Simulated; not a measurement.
## K$_{2}$PtCl$_{6}$ in the program, relaxation

Run with:

```bash
dft run input.yaml --threads 2 --pin off --max-ram 3584MiB --backend cpu --events-out ev --progress --plain --runs-dir out
```

The input file (plane waves):

```yaml
crystal:
  lattice:
    - [0.0, 4.853856, 4.853856]
    - [4.853856, 0.0, 4.853856]
    - [4.853856, 4.853856, 0.0]
  atoms:
    - { symbol: K, position: [0.25, 0.25, 0.25] }
    - { symbol: K, position: [0.75, 0.75, 0.75] }
    - { symbol: Pt, position: [0.0, 0.0, 0.0] }
    - { symbol: Cl, position: [0.76098, 0.23902, 0.23902] }
    - { symbol: Cl, position: [0.23902, 0.76098, 0.23902] }
    - { symbol: Cl, position: [0.23902, 0.76098, 0.76098] }
    - { symbol: Cl, position: [0.76098, 0.23902, 0.76098] }
    - { symbol: Cl, position: [0.23902, 0.23902, 0.76098] }
    - { symbol: Cl, position: [0.76098, 0.76098, 0.23902] }
  symmetry: { tolerance: 0.0003 }
kpoints:
  mp_grid: { grid: [5, 5, 5], shift: [0, 0, 0] }
magnetization:
  spin_polarized: false
scf:
  occupations: { method: gaussian, width: 0.1465 }
  lower_state_search: "off"
hamiltonian:
  pseudopotentials: { kind: paw }
  xc: r2scan
basis:
  ecutwfc: 500
  fft_grid_basis: typed
relax:
  max_steps: 60
  cell: { p_target: 5.0 }
  f_tol: 0.03
output:
  forces: true
  stress: true
  eigenvalues: true
  bader: true
  populations: true
  elf: true
  write_potential: true
  volumetric_format: npy
  dos:
    e_range: [-12, 8]
    de: 0.05
    projected: { site_lists: { Cl: [Cl], K: [K], Pt: [Pt] } }
  write_density: true
checkpoint:
  read: saved_state
```

Origin of the cell: a database entry, scaled a little.

The saved state is a converged single point of the same cell.

Steps («new basis» is an SCF on plane waves selected anew at the same cell):

```tsv
step	ΔH (meV/atom)	max force component (eV/Å)	P (GPa)	volume (Å³)	SCF iterations	step was
1	0.0	0.112	0.85	228.71	6	accepted
2	-50.4	0.272	5.04	196.87	8	accepted
3	-50.6	0.326	5.79	200.06	6	accepted
4	-52.4	0.012	4.89	200.12	6	accepted
5	-52.4	0.001	5.01	199.75	6	accepted
6	-52.0	0.001	5.00	199.75	5	new basis
```

Step 1, with forces in eV/Å:

```xyz
9
Lattice="0.000 4.854 4.854 4.854 0.000 4.854 4.854 4.854 0.000" Properties=species:S:1:pos:R:3:forces:R:3 pbc="T T T" step=1
K     2.427    2.427    2.427    0.000    0.000    0.000
K     7.281    7.281    7.281    0.000    0.000    0.000
Pt    0.000    0.000    0.000    0.000    0.000    0.000
Cl    2.320    4.854    4.854    0.112    0.000    0.000
Cl    4.854    2.320    4.854    0.000    0.112    0.000
Cl    7.387    4.854    4.854   -0.112    0.000    0.000
Cl    4.854    7.387    4.854    0.000   -0.112    0.000
Cl    4.854    4.854    2.320    0.000    0.000    0.112
Cl    4.854    4.854    7.387    0.000    0.000   -0.112
```

Step 2, with forces in eV/Å:

```xyz
9
Lattice="0.000 4.617 4.617 4.617 0.000 4.617 4.617 4.617 0.000" Properties=species:S:1:pos:R:3:forces:R:3 pbc="T T T" step=2
K     2.309    2.309    2.309    0.000    0.000    0.000
K     6.926    6.926    6.926    0.000    0.000    0.000
Pt    0.000    0.000    0.000    0.000    0.000    0.000
Cl    2.315    4.617    4.617   -0.272    0.000    0.000
Cl    4.617    2.315    4.617    0.000   -0.272    0.000
Cl    6.920    4.617    4.617    0.272    0.000    0.000
Cl    4.617    6.920    4.617    0.000    0.272    0.000
Cl    4.617    4.617    2.315    0.000    0.000   -0.272
Cl    4.617    4.617    6.920    0.000    0.000    0.272
```

Step 3, with forces in eV/Å:

```xyz
9
Lattice="0.000 4.642 4.642 4.642 0.000 4.642 4.642 4.642 0.000" Properties=species:S:1:pos:R:3:forces:R:3 pbc="T T T" step=3
K     2.321    2.321    2.321    0.000    0.000    0.000
K     6.963    6.963    6.963    0.000    0.000    0.000
Pt    0.000    0.000    0.000    0.000    0.000    0.000
Cl    2.288    4.642    4.642    0.326    0.000    0.000
Cl    4.642    2.288    4.642    0.000    0.326    0.000
Cl    6.996    4.642    4.642   -0.326    0.000    0.000
Cl    4.642    6.996    4.642    0.000   -0.326    0.000
Cl    4.642    4.642    2.288    0.000    0.000    0.326
Cl    4.642    4.642    6.996    0.000    0.000   -0.326
```

Step 4, with forces in eV/Å:

```xyz
9
Lattice="0.000 4.643 4.643 4.643 0.000 4.643 4.643 4.643 0.000" Properties=species:S:1:pos:R:3:forces:R:3 pbc="T T T" step=4
K     2.321    2.321    2.321    0.000    0.000    0.000
K     6.964    6.964    6.964    0.000    0.000    0.000
Pt    0.000    0.000    0.000    0.000    0.000    0.000
Cl    2.305    4.643    4.643   -0.012    0.000    0.000
Cl    4.643    2.305    4.643    0.000   -0.012    0.000
Cl    6.980    4.643    4.643    0.012    0.000    0.000
Cl    4.643    6.980    4.643    0.000    0.012    0.000
Cl    4.643    4.643    2.305    0.000    0.000   -0.012
Cl    4.643    4.643    6.980    0.000    0.000    0.012
```

Step 6, with forces in eV/Å:

```xyz
9
Lattice="0.000 4.640 4.640 4.640 0.000 4.640 4.640 4.640 0.000" Properties=species:S:1:pos:R:3:forces:R:3 pbc="T T T" step=6
K     2.320    2.320    2.320    0.000    0.000    0.000
K     6.959    6.959    6.959    0.000    0.000    0.000
Pt    0.000    0.000    0.000    0.000    0.000    0.000
Cl    2.304    4.640    4.640   -0.001    0.000    0.000
Cl    4.640    2.304    4.640    0.000   -0.001    0.000
Cl    6.975    4.640    4.640    0.001    0.000    0.000
Cl    4.640    6.975    4.640    0.000    0.001    0.000
Cl    4.640    4.640    2.304    0.000    0.000   -0.001
Cl    4.640    4.640    6.975    0.000    0.000    0.001
```

```yaml
Enthalpy_lowered_by: 52.0 meV/atom
Volume_change: -12.66 %
Final_pressure: 5.00 GPa
Relaxation_steps_listed: 6
Gap_on_the_mesh: 1.92 eV
```

Caveats: no spin-orbit coupling, though heavy elements are present; the relaxation held the start's symmetry, so the end may be a saddle point.

It ran for 81 s on 2 threads of Arm Neoverse V2, on a shared host, peak memory 1.2 GiB, from a saved density.
